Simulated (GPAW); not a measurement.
Crystal: Fe.

```xyz
1
Lattice="-1.4430 1.4430 1.4430 1.4430 -1.4430 1.4430 1.4430 1.4430 -1.4430" Properties=species:S:1:pos:R:3 pbc="T T T"
Fe    0.0000    0.0000    0.0000
```

| Item | Value |
| --- | --- |
| Program | GPAW 26.7.0 |
| Task | relaxation of cell and atoms |
| Functional | PBEsol |
| Potentials or basis | PAW data sets generated in the run's folder for this functional |
| Cutoff | 600 eV |
| Basis | pw |
| k mesh | 13 × 13 × 13 |
| Occupations | fermi-dirac, width 0.05 eV |
| Spin | collinear spin, ferromagnetic start |
| Starting moments | [3.0] μB |

At the start: pressure -16.0 GPa; volume 12.02 Å³/atom.

Question: How do energy, volume and symmetry change on relaxing?

Answer: Over 4 steps the energy falls by 60.5 meV/atom and the volume is 10.95 Å³/atom (-8.9 %); space group Im-3m (No. 229, to 0.05 Å); moment 2.07 μB per cell.

The path:
| step | energy change (eV) | largest force (eV/Å) | pressure (GPa) | volume (Å³) |
| --- | --- | --- | --- | --- |
| 1 | 0.0000 | 0.0000 | -15.96 | 12.02 |
| 2 | -0.0475 | 0.0000 | -8.69 | 11.42 |
| 3 | -0.0592 | 0.0000 | 2.83 | 10.81 |
| 4 | -0.0605 | 0.0000 | -0.15 | 10.95 |

Final structure:
```cif
data_structure
_symmetry_space_group_name_H-M 'P 1'
_symmetry_Int_Tables_number 1
_cell_length_a 2.4228
_cell_length_b 2.4228
_cell_length_c 2.4228
_cell_angle_alpha 109.471
_cell_angle_beta 109.471
_cell_angle_gamma 109.471
_cell_volume 10.95
loop_
_atom_site_label
_atom_site_type_symbol
_atom_site_fract_x
_atom_site_fract_y
_atom_site_fract_z
_atom_site_occupancy
Fe1 Fe 0.00000 0.00000 0.00000 1
```

Caveat: each step starts from the last one's moments, so a moment once lost doesn't come back; the real-space grid changes only in steps as the cell moves.

Cost: the PBEsol cell relaxation behind this took 62 s (wall time) on one thread of Arm Neoverse V2. The host was shared, so the time is rough.
